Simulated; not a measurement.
## What DFT gives for SrZrO$_{3}$

```
Sr Zr O
1.0
     4.06865    0.00000    0.00000
     0.00000    4.06865    0.00000
     0.00000    0.00000    4.06865
Sr Zr O
1 1 3
Direct
  0.00000 0.00000 0.00000
  0.50000 0.50000 0.50000
  0.50000 0.50000 0.00000
  0.00000 0.50000 0.50000
  0.50000 0.00000 0.50000
```

Single point with PBE, no spin polarisation. Cutoff 420 eV, PAW datasets, 6×6×6 Γ-centred k mesh, fermi-dirac filling (width 0.0885 eV).

(1) What is the character of the valence top and the conduction bottom?

(2) Which element gives electrons and which takes them?

(3) Are the atoms at rest?

(4) What is the formation energy?

(5) Metal or insulator? Give the gap.

Origin: a database entry at a rescaled volume. Caveats: atoms or cell far from equilibrium.

Results:

(1) Within 0.7 eV of the edges, the states project mainly on O p (96 %) below the gap and on Zr d (87 %) above it.

(2) Bader charges in e: Sr +1.59, Zr +2.56, O -1.38. In the mean Zr gives up most and O takes most.

(3) The forces vanish by the symmetry of the sites.

(4) -3.20 eV an atom against the elements' usual phases (free molecules for gases, crystals otherwise, with no correction for O₂ or N₂), so it is bound against them; other compounds may still compete. Relaxing would lower it.

(5) The gap is 3.49 eV, indirect (the least direct gap found is 3.68 eV).

The run behind this (5 atoms in its input) took 36 s of wall time on one thread (processor not recorded). The program was a development build.
